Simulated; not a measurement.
## ZnCdTe: equation of state with PBE

ZnCdTe:

```
Te Cd Zn
1.0
     3.61040   -3.65713    0.00000
     3.61040    3.65713    0.00000
    -3.11474    0.00000    6.11573
Te Cd Zn
2 2 2
Direct
  0.95678 0.71488 0.77839
  0.71488 0.95678 0.27839
  0.43852 0.28241 0.57928
  0.28241 0.43852 0.07928
  0.04803 0.58281 0.39233
  0.58281 0.04803 0.89233
```

The cell comes from a database or a generator and needn't be the stable form of this composition.

| Item | Value |
| --- | --- |
| Program | unnamed code |
| Task | equation of state |
| Functional | PBE |
| Potentials or basis | built-in PAW |
| Cutoff | 420 eV |
| Density cutoff | 1680 eV |
| k mesh | 6 × 6 × 5 |
| Occupations | fermi-dirac, width 0.05 eV |
| Spin | no spin polarisation |

* Equilibrium volume: 26.68 Å³/atom
* Bulk modulus at fixed shape and positions: 41 GPa
* Pressure derivative of the bulk modulus: 5.0

Energy against volume, from the lowest point:
| volume (Å³/atom) | energy (meV/atom) |
| --- | --- |
| 25.302 | 9.82 |
| 25.840 | 3.34 |
| 26.378 | 0.19 |
| 26.917 | 0.00 |
| 27.455 | 2.44 |
| 27.993 | 7.21 |
| 28.532 | 14.04 |

All runs of the series together: 5.2 min on 2 threads of Intel(R) Xeon(R) Processor @ 2.50GHz (Skylake/Cascade Lake) (shared host).

Caveat: the cell was scaled at fixed shape and fractional positions, which overstates the stiffness of a crystal with free parameters, most of all of layers and chains. Spin-orbit coupling is left out, which matters for the levels of Te.
